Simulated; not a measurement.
**ZrO2: random displacements**

Aim: for ZrO2, compute energies and forces of randomly disturbed cells.

Computed with an electronic-structure code (DFT r2SCAN, scalar-relativistic, plane waves, PAW, unless a step's input says otherwise).

1 further run of the same task is left out (set aside as unsound or not needed). Runs told in other sessions of the task aren't counted.

**1. Starting point**

It takes space group P4_2/nmc (No. 137, tetragonal). Conventional cell: a = 3.601 Å, b = 3.601 Å, c = 5.228 Å, α = 90.00°, β = 90.00°, γ = 90.00°. Zr (site symmetry -4m2) has 4 O at 2.07 Å in its first shell of neighbours. O (site symmetry 2mm) is surrounded by 2 Zr at 2.07 Å.

Coordinates:

```xyz
6
Lattice="3.6015 0.0000 0.0000 0.0000 3.6015 0.0000 0.0000 0.0000 5.2281" Properties=species:S:1:pos:R:3 pbc="T T T"
Zr    0.0000    0.0000    0.0000
Zr    1.8007    1.8007    2.6141
O     0.0000    1.8007    1.0288
O     0.0000    1.8007    3.6428
O     1.8007    0.0000    1.5853
O     1.8007    0.0000    4.1994
```

This cell was relaxed beforehand with the same method: volume 11.30 Å³/atom, gap on the mesh 4.62 eV.

**2. The reference cell**

Reference values: F = -10676.2959 eV; pressure -0.02 GPa; largest force 0.000 eV/Å; gap on the mesh 4.62 eV. It was computed beforehand with the settings of the runs below.

**3. Next: random displacements**

All atoms are moved at random with no net shift, in some cells together with a random strain.

**4. Point rms move = 0.127 Å**

Input file input.yaml:

```yaml
crystal:
  lattice:
    - [3.60145267, 0.0, 0.0]
    - [0.0, 3.60145267, 0.0]
    - [0.0, 0.0, 5.2281148161]
  atoms:
    - { symbol: Zr, position: [-0.0062710995, 0.0089682688, -0.0101412206] }
    - { symbol: Zr, position: [0.4651735344, 0.5117428629, 0.4846236412] }
    - { symbol: O, position: [0.0186035906, 0.4661737088, 0.1886061533] }
    - { symbol: O, position: [-0.0090220701, 0.5166402229, 0.7137465918] }
    - { symbol: O, position: [0.5173191943, 0.0017166533, 0.3322436639] }
    - { symbol: O, position: [0.5141968503, -0.0052417166, 0.7909211703] }
basis:
  ecutwfc: 500
kpoints:
  mp_grid: { grid: [6, 6, 6] }
hamiltonian:
  xc: r2scan
scf:
  occupations: { method: gaussian, width: 0.05 }
output:
  forces: true
  stress: true
  eigenvalues: true
```

The run is started by

```
> dft run input.yaml --threads 2 --pin off --max-ram 5120MiB --backend cpu --events-out ev --progress --plain --runs-dir out
```

The program printed, cut to the lines that bear on the results:

```text
Warning: RAYON_NUM_THREADS=2 ignored (pool sized by the plan → 2); use --threads N
[...]
Pseudopotentials: kind: paw
Pseudopotential: Zr, paw, valence charge 12, recommended cutoff 500 eV (meta_gga), Zr.paw
Pseudopotential: O, paw, valence charge 6, recommended cutoff 500 eV (meta_gga), O.paw
Functional definition: r2SCAN
[...]
Crystal: 6 atoms, lattice volume = 67.811 Å³
Basis set: ecut = 500 eV, 1739 PW (Γ), exchange–correlation on 108×108×160 points (64 copies of the dense FFT grid, shifted against one another)
Bands: 30, of which v1, the nominal top of the filled ones, is band 24 counted from 1 (23 counted from 0)
Symmetry: 1 space group operations
Space group: P1 (ITA 1), of the structure as read, at distance tolerance 4.1e-5 Å
k-points: 112 of 216 (time reversal used)
[...]
SCF iter   1: F=—  HF=-10675.450283 eV  |F-HF|=—  |Δ(HF+E_count)|=         —  Δρ=1.56e-2  dr2=1.94e-1  dr2_τ=4.05e-1  ethr=1.77e-3  ⟨swp⟩=5.8  Hψ=13812  notcnv=0
[...]
SCF iter   8: F=-10675.570891 eV  HF=-10675.570891 eV  |F-HF|=1.14e-8  |Δ(HF+E_count)|=   6.97e-8  Δρ=5.41e-6  dr2=1.80e-8  dr2_τ=9.65e-10  ethr=2.08e-10  ⟨swp⟩=3.0  Hψ=12970  notcnv=0
[...]
SCF converged after 8 iterations
Free energy (F): -10675.570891 eV
[...]
E sigma→0 (E₀):  -10675.570891 eV
Fermi energy:    13.249720 eV
[...]
--- Forces (eV/Å), atoms counted from 1 ---
  atom   1  Zr     0.28592746    -1.48660218    -1.34848357
  atom   2  Zr     0.33686307    -0.59447798     2.92528768
  atom   3  O      0.07930883     2.55059892     1.29413215
  atom   4  O      0.34150166    -0.69679318    -1.57075732
  atom   5  O      0.22988154    -0.17395799    -2.85546492
  atom   6  O     -1.27344817     0.40121428     1.55530208
[...]
--- Stress (GPa, compression-positive) ---
       -1.884358      -0.110394      -0.021848
       -0.110393      12.964817       2.358600
       -0.021847       2.358599       5.151531
  P = ⅓ Tr σ = 5.4107 GPa (54.107 kbar)
--- Band table (eV; the first three rows and the last of 112) ---
[...]
```

It took 31 s on 2 threads of Arm Neoverse V1, shared host; peak memory 0.55 GiB.

**5. Point rms move = 0.090 Å**

Input file input.yaml:

```yaml
crystal:
  lattice:
    - [3.3330486513, 0.0375087587, -0.1049657952]
    - [0.0375087587, 3.5639421923, 0.0579707277]
    - [-0.1523755215, 0.08415427, 5.2426209766]
  atoms:
    - { symbol: Zr, position: [-0.0183146033, -0.009654011, 0.0145968368] }
    - { symbol: Zr, position: [0.5019150108, 0.51949815, 0.5055113562] }
    - { symbol: O, position: [-0.0195964984, 0.5042349027, 0.2001964963] }
    - { symbol: O, position: [-0.0010064464, 0.4871589486, 0.6866857448] }
    - { symbol: O, position: [0.5070435627, 0.0091258769, 0.2886697193] }
    - { symbol: O, position: [0.5299589746, -0.0103638671, 0.8043398466] }
basis:
  ecutwfc: 500
kpoints:
  mp_grid: { grid: [6, 6, 6] }
hamiltonian:
  xc: r2scan
scf:
  occupations: { method: gaussian, width: 0.05 }
output:
  forces: true
  stress: true
  eigenvalues: true
```

The run is started by

```
> dft run input.yaml --threads 2 --pin off --max-ram 5120MiB --backend cpu --events-out ev --progress --plain --runs-dir out
```

The program printed, cut to the lines that bear on the results:

```text
Warning: RAYON_NUM_THREADS=2 ignored (pool sized by the plan → 2); use --threads N
[...]
Pseudopotentials: kind: paw
Pseudopotential: Zr, paw, valence charge 12, recommended cutoff 500 eV (meta_gga), Zr.paw
Pseudopotential: O, paw, valence charge 6, recommended cutoff 500 eV (meta_gga), O.paw
Functional definition: r2SCAN
[...]
Crystal: 6 atoms, lattice volume = 62.195 Å³
Basis set: ecut = 500 eV, 1583 PW (Γ), exchange–correlation on 100×108×160 points (64 copies of the dense FFT grid, shifted against one another)
Bands: 30, of which v1, the nominal top of the filled ones, is band 24 counted from 1 (23 counted from 0)
Symmetry: 1 space group operations
Space group: P1 (ITA 1), of the structure as read, at distance tolerance 4.0e-5 Å
k-points: 112 of 216 (time reversal used)
[...]
SCF iter   1: F=—  HF=-10674.582980 eV  |F-HF|=—  |Δ(HF+E_count)|=         —  Δρ=1.50e-2  dr2=1.52e-1  dr2_τ=5.23e-1  ethr=1.77e-3  ⟨swp⟩=5.9  Hψ=13702  notcnv=0
[...]
SCF iter   7: F=-10674.747323 eV  HF=-10674.747323 eV  |F-HF|=7.68e-9  |Δ(HF+E_count)|=   2.15e-7  Δρ=7.81e-6  dr2=2.45e-8  dr2_τ=4.70e-9  ethr=2.08e-10  ⟨swp⟩=9.3  Hψ=14340  notcnv=0
[...]
SCF converged after 7 iterations
Free energy (F): -10674.747323 eV
[...]
E sigma→0 (E₀):  -10674.747323 eV
Fermi energy:    14.867010 eV
[...]
--- Forces (eV/Å), atoms counted from 1 ---
  atom   1  Zr     3.66493752     1.34778614     1.43598661
  atom   2  Zr    -1.51958441    -0.51787519    -2.66019961
  atom   3  O      0.20825312    -0.86518286    -0.13078077
  atom   4  O      2.28144066     0.06320778     2.44026074
  atom   5  O      0.09870993     0.26248970     1.71637590
  atom   6  O     -4.73372546    -0.29040399    -2.80160005
[...]
--- Stress (GPa, compression-positive) ---
       58.824767      -3.623218      17.855747
       -3.623232      25.221944      -6.408652
       17.855756      -6.408646      21.932846
  P = ⅓ Tr σ = 35.3265 GPa (353.265 kbar)
--- Band table (eV; the first three rows and the last of 112) ---
[...]
```

Wall time 22 s (2 threads of Arm Neoverse V1, shared host); peak memory 0.53 GiB.

**6. rms move = 0.525 Å**

Input file input.yaml:

```yaml
crystal:
  lattice:
    - [3.60145267, 0.0, 0.0]
    - [0.0, 3.60145267, 0.0]
    - [0.0, 0.0, 5.2281148161]
  atoms:
    - { symbol: Zr, position: [-0.0809880294, -0.0652887652, -0.0454584565] }
    - { symbol: Zr, position: [0.5833619017, 0.398879925, 0.4497372153] }
    - { symbol: O, position: [0.031442078, 0.528102088, 0.1997918689] }
    - { symbol: O, position: [-0.0587438337, 0.5171034083, 0.7523368974] }
    - { symbol: O, position: [0.3993192781, -0.0537514226, 0.2587073527] }
    - { symbol: O, position: [0.6256086054, 0.1749547665, 0.8848851223] }
basis:
  ecutwfc: 500
kpoints:
  mp_grid: { grid: [6, 6, 6] }
hamiltonian:
  xc: r2scan
scf:
  occupations: { method: gaussian, width: 0.05 }
output:
  forces: true
  stress: true
  eigenvalues: true
```

The run is started by

```
> dft run input.yaml --threads 2 --pin off --max-ram 5120MiB --backend cpu --events-out ev --progress --plain --runs-dir out
```

The program printed, cut to the lines that bear on the results:

```text
Warning: RAYON_NUM_THREADS=2 ignored (pool sized by the plan → 2); use --threads N
[...]
Pseudopotentials: kind: paw
Pseudopotential: Zr, paw, valence charge 12, recommended cutoff 500 eV (meta_gga), Zr.paw
Pseudopotential: O, paw, valence charge 6, recommended cutoff 500 eV (meta_gga), O.paw
Functional definition: r2SCAN
[...]
Crystal: 6 atoms, lattice volume = 67.811 Å³
Basis set: ecut = 500 eV, 1739 PW (Γ), exchange–correlation on 108×108×160 points (64 copies of the dense FFT grid, shifted against one another)
Bands: 30, of which v1, the nominal top of the filled ones, is band 24 counted from 1 (23 counted from 0)
Symmetry: 1 space group operations
Space group: P1 (ITA 1), of the structure as read, at distance tolerance 4.1e-5 Å
k-points: 112 of 216 (time reversal used)
[...]
SCF iter   1: F=—  HF=-10661.498059 eV  |F-HF|=—  |Δ(HF+E_count)|=         —  Δρ=1.96e-2  dr2=2.51e-1  dr2_τ=1.02e0  ethr=1.77e-3  ⟨swp⟩=6.0  Hψ=14642  notcnv=0
[...]
SCF iter   9: F=-10661.685769 eV  HF=-10661.685769 eV  |F-HF|=3.16e-8  |Δ(HF+E_count)|=   3.07e-8  Δρ=1.10e-5  dr2=6.30e-8  dr2_τ=1.11e-8  ethr=2.08e-10  ⟨swp⟩=8.2  Hψ=13326  notcnv=0
[...]
SCF converged after 9 iterations
Free energy (F): -10661.685769 eV
[...]
E sigma→0 (E₀):  -10661.685769 eV
Fermi energy:    13.348973 eV
[...]
--- Forces (eV/Å), atoms counted from 1 ---
  atom   1  Zr    30.00546165   -14.69432441    12.01621249
  atom   2  Zr    -1.44602840     2.33344790    -2.96918163
  atom   3  O     -3.71885787    -6.19345071     5.26631817
  atom   4  O      5.09904481     0.64200832    -8.71081102
  atom   5  O      4.50149840     1.31079754     4.26049604
  atom   6  O    -34.44094428    16.60133580    -9.86291240
[...]
--- Stress (GPa, compression-positive) ---
       84.450523     -37.459076      19.048607
      -37.459038      94.827579     -22.054771
       19.048623     -22.054795      34.678228
  P = ⅓ Tr σ = 71.3188 GPa (713.188 kbar)
--- Band table (eV; the first three rows and the last of 112) ---
[...]
```

Wall time 29 s (2 threads of Arm Neoverse V1, shared host); peak memory 0.55 GiB.

**7. At rms move = 0.308 Å**

Input file input.yaml:

```yaml
crystal:
  lattice:
    - [3.9622307573, -0.0317687324, -0.0572055766]
    - [-0.0317687324, 3.8888811684, -0.0080568743]
    - [-0.0830435244, -0.0116959094, 5.0383623163]
  atoms:
    - { symbol: Zr, position: [0.024946545, 0.0262234504, 0.0379239902] }
    - { symbol: Zr, position: [0.5097875306, 0.5134067648, 0.4635932615] }
    - { symbol: O, position: [-0.0241371999, 0.48061692, 0.205579541] }
    - { symbol: O, position: [0.121886599, 0.4855223157, 0.6672170844] }
    - { symbol: O, position: [0.3923987093, -0.0318163056, 0.2811124645] }
    - { symbol: O, position: [0.4751178161, 0.0260468548, 0.8445736583] }
basis:
  ecutwfc: 500
kpoints:
  mp_grid: { grid: [6, 6, 6] }
hamiltonian:
  xc: r2scan
scf:
  occupations: { method: gaussian, width: 0.05 }
output:
  forces: true
  stress: true
  eigenvalues: true
```

The run is started by

```
> dft run input.yaml --threads 2 --pin off --max-ram 5120MiB --backend cpu --events-out ev --progress --plain --runs-dir out
```

The program printed, cut to the lines that bear on the results:

```text
[...]
SCF converged after 9 iterations
Free energy (F): -10671.925198 eV
[...]
E sigma→0 (E₀):  -10671.925198 eV
Fermi energy:    11.084657 eV
[...]
--- Forces (eV/Å), atoms counted from 1 ---
  atom   1  Zr    -1.26053332    -0.56958581    -5.54932570
  atom   2  Zr    -0.99681415    -0.64711591     2.33018256
  atom   3  O     -0.93327326     0.92673346    -0.96372407
  atom   4  O     -2.99208219     0.17871090     1.32201431
  atom   5  O      3.41727453     0.38432122     4.56346621
  atom   6  O      2.76539910    -0.27308517    -1.70262052
[...]
--- Stress (GPa, compression-positive) ---
      -18.004868       0.253572       7.158012
        0.253572      -9.154481      -0.318484
        7.158018      -0.318485      17.020488
  P = ⅓ Tr σ = -3.3796 GPa (-33.796 kbar)
--- Band table (eV; the first three rows and the last of 112) ---
[...]
```

It took 30 s on 2 threads of Arm Neoverse V1, shared host; peak memory 0.59 GiB.

**8. At rms move = 0.057 Å**

Input file input.yaml:

```yaml
crystal:
  lattice:
    - [3.5996667442, 0.0221353209, 0.0314645047]
    - [0.0221353209, 3.6623815936, 0.0032870336]
    - [0.0456760253, 0.0047716826, 5.250516025]
  atoms:
    - { symbol: Zr, position: [0.0034238782, 0.0033906556, 0.0159511733] }
    - { symbol: Zr, position: [0.4951438309, 0.4915614784, 0.4992139198] }
    - { symbol: O, position: [0.008705325, 0.4945705398, 0.1893466546] }
    - { symbol: O, position: [-0.0076616306, 0.507932132, 0.7005070409] }
    - { symbol: O, position: [0.4959627449, -0.0094576145, 0.2929601904] }
    - { symbol: O, position: [0.5044258515, 0.0120028086, 0.8020210208] }
basis:
  ecutwfc: 500
kpoints:
  mp_grid: { grid: [6, 6, 6] }
hamiltonian:
  xc: r2scan
scf:
  occupations: { method: gaussian, width: 0.05 }
output:
  forces: true
  stress: true
  eigenvalues: true
```

The run is started by

```
> dft run input.yaml --threads 2 --pin off --max-ram 5120MiB --backend cpu --events-out ev --progress --plain --runs-dir out
```

The program printed, cut to the lines that bear on the results:

```text
Warning: RAYON_NUM_THREADS=2 ignored (pool sized by the plan → 2); use --threads N
[...]
Pseudopotentials: kind: paw
Pseudopotential: Zr, paw, valence charge 12, recommended cutoff 500 eV (meta_gga), Zr.paw
Pseudopotential: O, paw, valence charge 6, recommended cutoff 500 eV (meta_gga), O.paw
Functional definition: r2SCAN
[...]
Crystal: 6 atoms, lattice volume = 69.212 Å³
Basis set: ecut = 500 eV, 1777 PW (Γ), exchange–correlation on 108×108×160 points (64 copies of the dense FFT grid, shifted against one another)
Bands: 30, of which v1, the nominal top of the filled ones, is band 24 counted from 1 (23 counted from 0)
Symmetry: 1 space group operations
Space group: P1 (ITA 1), of the structure as read, at distance tolerance 4.1e-5 Å
k-points: 112 of 216 (time reversal used)
[...]
SCF iter   1: F=—  HF=-10676.005055 eV  |F-HF|=—  |Δ(HF+E_count)|=         —  Δρ=1.54e-2  dr2=2.00e-1  dr2_τ=3.65e-1  ethr=1.77e-3  ⟨swp⟩=5.6  Hψ=13830  notcnv=0
[...]
SCF iter   8: F=-10676.116539 eV  HF=-10676.116539 eV  |F-HF|=5.02e-8  |Δ(HF+E_count)|=   4.45e-8  Δρ=9.93e-6  dr2=7.17e-8  dr2_τ=3.88e-9  ethr=2.08e-10  ⟨swp⟩=9.0  Hψ=12127  notcnv=0
[...]
SCF converged after 8 iterations
Free energy (F): -10676.116539 eV
[...]
E sigma→0 (E₀):  -10676.116539 eV
Fermi energy:    12.841595 eV
[...]
--- Forces (eV/Å), atoms counted from 1 ---
  atom   1  Zr    -0.08007495    -0.34877060    -1.98035864
  atom   2  Zr     0.01600228    -0.08087039     0.90718785
  atom   3  O     -0.14754198     0.25604293     1.06107611
  atom   4  O      0.31539477    -0.03065239    -0.82129317
  atom   5  O      0.14891826     0.22809907     0.81647693
  atom   6  O     -0.25268390    -0.02385191     0.01683332
[...]
--- Stress (GPa, compression-positive) ---
       -7.020749      -1.973631      -1.067858
       -1.973630      -2.768534       0.823005
       -1.067857       0.823005      -4.094152
  P = ⅓ Tr σ = -4.6278 GPa (-46.278 kbar)
--- Band table (eV; the first three rows and the last of 112) ---
[...]
```

Run time: 27 s. Hardware: 2 threads of Arm Neoverse V1, shared host; peak memory 0.55 GiB.

**9. All points together**

The scan, with free energies counted from the undisturbed cell:

```tsv
rms move (Å)	ΔE (meV/atom)	largest force (eV/Å)	shortest distance (Å)	pressure (GPa)	gap on the mesh (eV)
0.000	0.0	0.00	2.07	0.0	4.62
0.057	29.9	2.01	2.02	-4.6	4.14
0.090	258.1	5.51	1.81	35.3	5.02
0.127	120.8	3.00	1.95	5.4	4.46
0.308	728.4	5.72	1.88	-3.4	2.09
0.525	2435.0	39.48	1.41	71.3	2.31
```

**10. Summary of results**

```
      quantity                                      value
costliest cell  2435.0 meV/atom at an rms move of 0.525 Å
```

In words: The cost runs from 29.9 to 2435.0 meV/atom. Energy over the square of the rms move lies between 7.6 and 32.1 eV/Å² per atom; a harmonic solid under isotropic random moves would keep it roughly constant, while strain and close contacts change it. The gap on the mesh stays between 2.09 and 5.02 eV. Where forces pass 15 eV/Å atoms stand far too close, the PAW spheres overlap strongly and those numbers are rough.
